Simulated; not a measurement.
A run on TaO₂ that went wrong

Someone meant to compute TaO₂ with PBEsol, plane waves and PAW and wrote this input.

```yaml
crystal:
  lattice:
    - [5.007146, 0.0, 0.0]
    - [0.0, 5.007146, 0.0]
    - [0.0, 0.0, 2.876101]
  atoms:
    - { symbol: Ta, position: [0.0, 0.0, 1.4381] }
    - { symbol: Ta, position: [2.5036, 2.5036, 0.0] }
    - { symbol: O, position: [3.5787, 1.4284, 1.4381] }
    - { symbol: O, position: [1.4284, 3.5787, 1.4381] }
    - { symbol: O, position: [1.0752, 1.0752, 0.0] }
    - { symbol: O, position: [3.932, 3.932, 0.0] }
basis:
  ecutwfc: 420
kpoints:
  mp_grid: { grid: [4, 4, 8] }
hamiltonian:
  xc: pbesol
scf:
  occupations: { method: gaussian, width: 0.1 }
  max_iter: 59
output:
  forces: true
  stress: true
  eigenvalues: true
```

Command:

```bash
dft run input.yaml --threads 1 --pin off --max-ram 2560MiB --backend cpu --events-out ev --progress --plain --runs-dir out
```

Output, shortened (HF is the Harris–Foulkes energy, dr2 the density residual in eV):

```text
Pseudopotential: Ta, paw, valence charge 13, recommended cutoff 420 eV (normal)
Pseudopotential: O, paw, valence charge 6, recommended cutoff 420 eV (normal)
Crystal: 6 atoms, lattice volume = 72.108 Å³
Basis set: ecut = 420 eV, 1413 PW (Γ), exchange–correlation on 72×72×40 points (8 copies of the dense FFT grid, shifted against one another)
Bands: 31, of which v1, the nominal top of the filled ones, is band 25 counted from 1 (24 counted from 0)
Symmetry: 2 space group operations
Space group: Cm (ITA 8), of the structure as read, at distance tolerance 4.2e-5 Å
k-points: 44 of 128 (time reversal used)
PAW frozen core: Ta, regenerated for the run's functional, and the local potential with it (the file was generated under x = pbe(κ = 0.804, μ = 0.2195), c = pbe(β = 0.0667))
PAW frozen core: O, regenerated for the run's functional, and the local potential with it (the file was generated under x = pbe(κ = 0.804, μ = 0.2195), c = pbe(β = 0.0667))
Initial density: superposition of atomic densities, corrected by the library's trained network
SCF iter   1: HF=-21774.186464 eV  Δρ=6.58e-2  dr2=2.03e0
SCF iter   2: HF=-21773.773868 eV  Δρ=3.11e-2  dr2=7.24e-1
SCF iter   3: HF=-21773.587287 eV  Δρ=5.52e-3  dr2=2.33e-2
SCF iter   4: HF=-21773.586143 eV  Δρ=2.48e-3  dr2=5.80e-3
   ...
SCF iter   7: HF=-21773.585723 eV  Δρ=4.11e-5  dr2=9.24e-7
SCF iter   8: HF=-21773.585724 eV  Δρ=1.63e-5  dr2=1.64e-7
SCF iter   9: F=-21773.585724 eV  HF=-21773.585724 eV  Δρ=3.16e-6  dr2=9.60e-9
SCF 1 converged in 9 iterations: F = -21773.585724 eV  dr2 = 9.60e-9
SCF converged after 9 iterations
Free energy (F): -21773.585724 eV
E sigma→0 (E₀):  -21773.574384 eV
Entropy (-TS):   -0.022678 eV (-3.780 meV/atom)
Fermi energy:    13.876850 eV
--- Forces (eV/Å), atoms counted from 1 ---
  atom   1  Ta    -0.13519856    -0.13519856    85.26910875
  atom   2  Ta     0.10838505     0.10838505   -81.16906466
  atom   3  O     39.46131491   -39.52604466    40.62674408
  atom   4  O    -39.52604466    39.46131491    40.62674408
  atom   5  O     47.23911976    47.23911976   -39.99807379
  atom   6  O    -47.14757617   -47.14757617   -45.35550503
--- Stress (GPa, compression-positive) ---
      149.223649       9.172218       0.800863
        9.172218     149.223649       0.800863
        0.800864       0.800864     965.666828
  P = ⅓ Tr σ = 421.3714 GPa (4213.714 kbar)
```

**Question.** The run converged, but its numbers aren't those of the intended crystal and state. Why?

**Answer.** The fault is Cartesian positions typed as fractional ones. The positions, taken modulo the cell, no longer form the crystal. The cure is fractional positions.

Mended input, as a difference (which also takes the mesh and iteration limit of the reference run):

```diff
 crystal:
   atoms:
-    - { symbol: Ta, position: [0.0, 0.0, 1.4381] }
-    - { symbol: Ta, position: [2.5036, 2.5036, 0.0] }
-    - { symbol: O, position: [3.5787, 1.4284, 1.4381] }
-    - { symbol: O, position: [1.4284, 3.5787, 1.4381] }
-    - { symbol: O, position: [1.0752, 1.0752, 0.0] }
-    - { symbol: O, position: [3.932, 3.932, 0.0] }
+    - { symbol: Ta, position: [0.0, 0.0, 0.5] }
+    - { symbol: Ta, position: [0.5, 0.5, 0.0] }
+    - { symbol: O, position: [0.714724, 0.285276, 0.5] }
+    - { symbol: O, position: [0.285276, 0.714724, 0.5] }
+    - { symbol: O, position: [0.214724, 0.214724, 0.0] }
+    - { symbol: O, position: [0.785276, 0.785276, 0.0] }
 kpoints:
-  mp_grid: { grid: [4, 4, 8] }
+  mp_grid: { grid: [8, 8, 12] }
 scf:
-  max_iter: 59
```

Result of the mended run: a largest force of 0.183 eV/Å, a pressure of -8.28 GPa. The faulty run's energy lay 14.73 eV per atom higher.

The mended run took 9.8 s on 1 thread of Oxide Virtual Turin-like Processor (Zen 5), with other jobs on the host, peak memory 0.48 GiB.